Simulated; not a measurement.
# ZrO2: a vibration from a frozen displacement

Computed with DFT PBE, scalar-relativistic, plane waves, PAW. The runs took a 420 eV cutoff, a Γ-centred 6×6×6 mesh and Gaussian smearing (0.05 eV). No spin polarisation. Energies are free energies at this smearing, counted from the undisturbed cell; pressure is positive in compression.

Reference structure (as given, not relaxed at this level; it stands at 6.8 GPa; this fluorite-type form isn't the usual structure):

```
CELL_PARAMETERS angstrom
5.07000 0.00000 0.00000
0.00000 -5.07000 0.00000
0.00000 0.00000 -5.07000
ATOMIC_POSITIONS crystal
Zr 0.00000 0.50000 0.50000
Zr 0.50000 0.00000 0.50000
Zr 0.50000 0.50000 0.00000
Zr 0.00000 0.00000 0.00000
O 0.25000 0.25000 0.25000
O 0.75000 0.75000 0.25000
O 0.75000 0.25000 0.75000
O 0.25000 0.75000 0.75000
O 0.75000 0.75000 0.75000
O 0.25000 0.25000 0.75000
O 0.25000 0.75000 0.25000
O 0.75000 0.25000 0.25000
```

Atom 5 (O) is moved by x along the Cartesian unit vector (1.000, 0.000, 0.000); the cell and all other atoms stay fixed. The cell's volume is 130.32 Å³; the moved atoms weigh 15.999 u together and the others 476.889 u. Some rows repeat others by symmetry and weren't run.

| x (Å) | ΔE (meV/cell) | total force on the moved atoms along the move (eV/Å) | pressure (GPa) |
| --- | --- | --- | --- |
| -0.3000 | 542.43 | 3.6937 | 8.6110 |
| -0.2700 | 437.58 | 3.2980 | 8.2609 |
| -0.2400 | 344.47 | 2.9105 | 7.9470 |
| -0.2100 | 262.88 | 2.5304 | 7.6695 |
| -0.1800 | 192.58 | 2.1568 | 7.4286 |
| -0.1500 | 133.42 | 1.7887 | 7.2243 |
| -0.1200 | 85.22 | 1.4253 | 7.0574 |
| -0.0600 | 21.25 | 0.7089 | 6.8345 |
| 0.0000 | 0.00 | 0.0000 | 6.7602 |
| 0.0600 | 21.25 | -0.7089 | 6.8345 |
| 0.1200 | 85.22 | -1.4253 | 7.0574 |
| 0.1500 | 133.42 | -1.7887 | 7.2243 |
| 0.1800 | 192.58 | -2.1568 | 7.4286 |
| 0.2100 | 262.88 | -2.5304 | 7.6695 |
| 0.2400 | 344.47 | -2.9105 | 7.9470 |
| 0.2700 | 437.58 | -3.2980 | 8.2609 |
| 0.3000 | 542.43 | -3.6937 | 8.6110 |

What frequency belongs to this motion?

The force constant is k = −dF/dx = 11.815 eV/Å², from the parabola through x = -0.0600, 0 and 0.0600. In every cell the moved atoms swing against the rest, so the mass is μ = m₁m₂/(m₁ + m₂) = 15.480 u, and ν̃ = 521.5 cm⁻¹ × √(|k|/μ) = 456 cm⁻¹, at this cell's pressure of 6.8 GPa. The pattern needn't be a normal mode: ν̃² is then a weighted mean of the squared nonzero frequencies at the zone centre of this cell, taken without macroscopic field, so it lies between the lowest and the highest of them.

How far does the harmonic law reach?

At x = -0.300 Å, kx²/2 = 531.67 meV against the computed 542.43 meV (+2.0 %): the well is still close to harmonic there.

The pressure changes with x². What does that say about the frequency under compression?

With E = k(V)x²/2, k ∝ V^(−2γ) and x scaling with the cell as V^(1/3), P − P0 = −∂E/∂V = (2γ − 2/3) ΔE/V. At x = 0.1200 Å, V(P − P0) = 130.32 × 0.29722 / 160.2 eV = 241.77 meV and ΔE = 85.22 meV, so γ = 1/3 + V(P − P0)/(2ΔE) = 1.75. This is the Grüneisen parameter of the motion under uniform scaling of the cell: shrinking the cell evenly by 1 % in volume raises the frequency by about 1.75 %.

Run times: 10 of the runs behind this (PBE single point; inputs of 12 atoms) took 2.6 to 26 s of wall time each (median 15 s), on 1 to 2 threads of AMD EPYC 9R45 (Zen 5) or Arm Neoverse V2. Launch command of the longest: `dft run input.yaml --threads 2 --pin off --max-ram 5120MiB --backend cpu --events-out ev --progress --plain --runs-dir out`. The hosts were shared with other jobs. The program was a development build.
